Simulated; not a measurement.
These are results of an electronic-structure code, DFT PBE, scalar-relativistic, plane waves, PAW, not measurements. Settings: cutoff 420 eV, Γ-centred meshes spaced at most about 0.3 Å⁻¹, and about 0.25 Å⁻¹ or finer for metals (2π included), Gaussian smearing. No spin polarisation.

Each guess is relaxed in cell and atoms at zero pressure, on a coarse mesh first where it starts far from rest and then on a converged one. The steps can't lower the symmetry of the start, but it can rise. Energies are static (0 K, no zero-point motion).

Two unrelaxed guesses for HfC:

Guess 1.

```
CELL_PARAMETERS angstrom
3.23718 0.00000 0.00000
0.00000 3.23718 0.00000
0.00000 0.00000 3.14163
ATOMIC_POSITIONS crystal
Hf 0.00000 0.00000 0.50000
C 0.50000 0.50000 0.50000
```

Guess 2.

```
CELL_PARAMETERS angstrom
1.61458 -2.19968 0.00000
1.61458 2.19968 0.00000
0.00000 0.00000 4.41652
ATOMIC_POSITIONS crystal
Hf 0.50000 0.50000 0.50000
C 0.00000 0.00000 0.00000
```

Task: Where do they end, and which end is lower?

Result: Guess 2 ends lower, by 0.41 eV/atom. Guess 1: P4/mmm at 16.5 Å³/atom → P4/mmm at 19.4 Å³/atom; Guess 2: Cmmm at 15.7 Å³/atom → Cmmm at 13.5 Å³/atom. Counting C atoms around Hf (those within 1.25 times the shortest such distance or 1.15 times the sum of covalent radii), the end of guess 1 and the end of guess 2 both have Hf 4. End of guess 1. Conventional cell: a = 3.146 Å, c = 3.918 Å. Hf is surrounded by 4 C at 2.22 Å and 4 Hf at 3.15 Å; C is surrounded by 4 Hf at 2.22 Å. End of guess 2. Conventional cell: a = 3.335 Å, b = 5.205 Å, c = 3.110 Å. Hf has 4 C at 2.28 Å, 4 C at 3.03 Å and 6 Hf at 3.09–3.11 Å; C has 4 Hf at 2.28 Å.

Ends held by symmetry can be saddle points. Neither end is the lowest form computed: that has the rock salt type, space group Fm-3m (No. 225), is reached from a cell as deposited in COD and lies 0.92 eV/atom below the better end. These runs have no spin–orbit coupling, which can matter for Hf. Some candidate types were left out of the draw beforehand, so a known form may be missing.
